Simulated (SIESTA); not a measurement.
Set up this calculation in SIESTA 5.4.2, as the native input.

```yaml
Task: band structure
Functional: BLYP
Potentials_or_basis: PseudoDojo 0.4 standard (PBE files)
Basis: DZP (energy shift 0.003 Ry; two zetas on semicore shells)
Grid_cutoff: 800 Ry
Energy_shift: 0.003 Ry
k_mesh: 7 × 7 × 7
Occupations: fermi-dirac, width 0.05 eV
Spin: no spin polarisation
```

Crystal: NbAgO3.

```
Ag Nb O
1.0
     4.02399    0.00000    0.00000
     0.00000    4.02399    0.00000
     0.00000    0.00000    4.02399
Ag Nb O
1 1 3
Direct
  0.50000 0.50000 0.50000
  0.00000 0.00000 0.00000
  0.00000 0.00000 0.50000
  0.00000 0.50000 0.00000
  0.50000 0.00000 0.00000
```

The cell comes from a database or a generator and needn't be the stable form of this composition.

The input as run:

NbAgO3.fdf

```
SystemName                      NbAgO3
SystemLabel                     NbAgO3
NumberOfSpecies                 3
NumberOfAtoms                   5
%block ChemicalSpeciesLabel
  1  47 Ag
  2  41 Nb
  3   8 O
%endblock ChemicalSpeciesLabel

LatticeConstant                 1.0 Ang
%block LatticeVectors
     4.0239860000     0.0000000000     0.0000000000
     0.0000000000     4.0239860000     0.0000000000
     0.0000000000     0.0000000000     4.0239860000
%endblock LatticeVectors
AtomicCoordinatesFormat         Fractional
%block AtomicCoordinatesAndAtomicSpecies
     0.5000000000     0.5000000000     0.5000000000  1  Ag
     0.0000000000     0.0000000000     0.0000000000  2  Nb
     0.0000000000     0.0000000000     0.5000000000  3  O
     0.0000000000     0.5000000000     0.0000000000  3  O
     0.5000000000     0.0000000000     0.0000000000  3  O
%endblock AtomicCoordinatesAndAtomicSpecies

%block kgrid.MonkhorstPack
    7   0   0  0.0
    0   7   0  0.0
    0   0   7  0.0
%endblock kgrid.MonkhorstPack
XC.Functional                   GGA
XC.Authors                      BLYP
PAO.BasisSize                   DZP
PAO.EnergyShift                 0.003 Ry
Mesh.Cutoff                     800 Ry
OccupationFunction              FD
ElectronicTemperature           0.05 eV
MaxSCFIterations                120
SCF.MustConverge                false
SCF.Mixer.Method                Pulay
SCF.Mixer.Weight                0.25
SCF.Mixer.History               8
SCF.DM.Tolerance                5.0e-05
SCF.H.Tolerance                 1.0e-03 eV
WriteForces                     true
Charge.Mulliken                 end
BandLinesScale                  ReciprocalLatticeVectors
%block BandLines
    1    0.000000   0.000000   0.000000  \Gamma
   11    0.000000   0.500000   0.000000  X
   11    0.500000   0.500000   0.000000  M
   15    0.000000   0.000000   0.000000  \Gamma
   18    0.500000   0.500000   0.500000  R
   15    0.000000   0.500000   0.000000  X
    1    0.500000   0.500000   0.000000  M
   11    0.500000   0.500000   0.500000  R
%endblock BandLines
%block PAO.Basis
  Ag 5
  n=4 0 2
    2.721 0.000
  n=5 0 2
    7.842 0.000
  n=4 1 2
    3.107 0.000
  n=5 1 1
    7.842
  n=4 2 2
    5.191 0.000
  Nb 5
  n=4 0 2
    3.373 0.000
  n=5 0 2
    9.023 0.000
  n=4 1 2
    3.913 0.000
  n=5 1 1
    9.023
  n=4 2 2
    7.400 0.000
%endblock PAO.Basis
```

Potentials or basis: PseudoDojo 0.4 standard (PBE files), DZP (energy shift 0.003 Ry; two zetas on semicore shells).

Launch:

```console
$ siesta NbAgO3.fdf > NbAgO3.out 2>&1
```

It gave:

```yaml
Pressure: 5.4 GPa
Band_gap_on_the_k_mesh: 1.29 eV, indirect (least direct gap 1.47 eV)
Band_gap_along_the_path: 1.21 eV, indirect (least direct gap 1.42 eV)
```

Caveat: short orbitals over semicore shells can move pressures by several GPa; the potentials were made for another functional, which shifts forces and pressure; the basis of atomic orbitals isn't converged, which shifts pressures, moduli and gaps.

Wall time 5.3 min on 1 thread of Intel(R) Xeon(R) Processor @ 2.50GHz (Skylake/Cascade Lake), with other jobs on the host, peak memory 0.49 GiB.
